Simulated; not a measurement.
The system is SiC (Moissanite 3C).

```
Si C
1.0
     0.00000    2.17900    2.17900
     2.17900    0.00000    2.17900
     2.17900    2.17900    0.00000
Si C
1 1
Direct
  0.00000 0.00000 0.00000
  0.75000 0.75000 0.75000
```

Base run:

```yaml
Program: an electronic-structure code
Functional: RPBE
Potentials_or_basis: all-electron LAPW, scalar-relativistic
Cutoff: 348 eV (chosen from the basis error)
Basis_error_allowed: 0.001 eV/atom
k_mesh: 10 × 10 × 10
Occupations: fermi-dirac, width 0.05 eV
Spin: no spin polarisation
```

Its results: band gap on the k mesh 1.37 eV, indirect (least direct gap 4.56 eV); pressure 6.5 GPa.

Q: The run is repeated on the same cell with these changes: functional from RPBE to LDA. What comes out?

A: Band gap on the k mesh 1.32 eV, indirect (least direct gap 4.51 eV); pressure -4.4 GPa.

LDA binds more tightly than RPBE, so the same cell stands under less pressure.

Time and hardware: of two timed runs behind this (inputs of 2 atoms), the shorter needed 6.6 s of wall time and the longer 7.8 s, on one thread of Intel Xeon Platinum 8375C (Ice Lake). The hosts were shared, so the times are rough. The program was a development build.
